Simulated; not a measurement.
## LaS, one cell by several methods

```yaml
crystal:
  lattice:
    - [0.00000, 2.92100, 2.92100]
    - [2.92100, 0.00000, 2.92100]
    - [2.92100, 2.92100, 0.00000]
  atoms:
    - { symbol: La, position: [0.00000, 0.00000, 0.00000] }
    - { symbol: S, position: [0.50000, 0.50000, 0.50000] }
```

Atom numbers follow the list: La1, S2.

The cell is COD entry 9008660, as deposited and not checked against the literature; nothing was relaxed. It is an old determination, and later ones may differ.

No spin–orbit coupling, which matters for the heavy atoms here.

Methods: DFT, PBEsol, PAW with the program's default frozen-core files, scalar-relativistic; DFT, PBEsol, all-electron LAPW, scalar-relativistic.

For PAW: a Γ-centred 9×9×9 k mesh, Fermi–Dirac smearing of 0.03 eV, cutoff 420 eV, no spin polarisation; the PAW files were made with PBE, and the program remakes their frozen cores for this functional. LAPW targets a basis error of 0.5 meV/atom. The runs share mesh, smearing and spin set-up. Plane-wave (PAW) pressures include the program's estimate of the Pulay term.

Stress and pressure are positive in compression.

Levels count from the Fermi level.

```
                      quantity     PAW    LAPW
                pressure (GPa)   -1.65   -1.62
highest filled level at X (eV)  -1.883  -1.883
  lowest empty level at X (eV)   1.717   1.724
highest filled level at W (eV)  -3.686  -3.687
  lowest empty level at W (eV)   0.481   0.482
highest filled level at Γ (eV)  -3.195  -3.197
  lowest empty level at Γ (eV)   0.207   0.206
```

PAW's pressure differs from the LAPW value by -0.03 GPa.

Run times: of two timed runs behind this (inputs of 2 atoms), the shorter took 7 s of wall time and the longer 13 s, on one thread of Arm Neoverse V1. Launch command: `dft run input.yaml --threads 1 --pin off --max-ram 2048MiB --backend cpu --events-out ev --progress --plain --runs-dir out`. The hosts were shared with other jobs. The program was a development build.
